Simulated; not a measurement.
The system is K.

```
K
1.0
    -2.20811    2.20811    8.04587
     2.20811   -2.20811    8.04587
     2.20811    2.20811   -8.04587
K
2
Direct
  0.50000 0.50000 0.00000
  0.25000 0.75000 0.50000
```

This isn't the form of K at room conditions, which is bcc.

- Program: an electronic-structure code
- Task: single point
- Functional: PBE
- Potentials or basis: built-in PAW
- Cutoff: 420 eV (not typed: the program's choice for these potentials)
- k mesh: 9 × 9 × 9
- Occupations: fermi-dirac, width 0.05 eV
- Spin: no spin polarisation

On this cell: pressure -0.1 GPa; largest force under 0.003 eV/Å; band gap on the k mesh none (metal or under the smearing width).

The same run follows on a disturbed copy (atoms moved at random, drawn with an rms of 0.05 Å):

```
CELL_PARAMETERS angstrom
-2.20811 2.20811 8.04587
2.20811 -2.20811 8.04587
2.20811 2.20811 -8.04587
ATOMIC_POSITIONS crystal
K 0.49933 0.51570 0.01743
K 0.25990 0.74448 0.50172
```

Q: What does the disturbed cell give?

A: The energy (extrapolated to zero smearing) moves by +0.2 meV/atom; pressure 0.0 GPa; largest force 0.017 eV/Å; band gap on the k mesh none (metal or under the smearing width).

Forces on the atoms (eV/Å):
```
K   -0.002  0.000  0.017
K    0.002  0.000 -0.017
```

Stress tensor (GPa, compression positive):
```
-0.01  0.00 -0.04
 0.00 -0.04 -0.01
-0.04 -0.01 -0.10
```

Time and hardware: of two timed runs behind this (PBE single point; inputs of 2 atoms), the shorter needed 4.3 s of wall time and the longer 16 s, on 2 threads of Intel Xeon at 2.7 GHz. Launch command: `dft run input.yaml --threads 2 --pin off --max-ram 5120MiB --backend cpu --events-out ev --progress --plain --runs-dir out`. The hosts were shared with other jobs. The program was a development build.
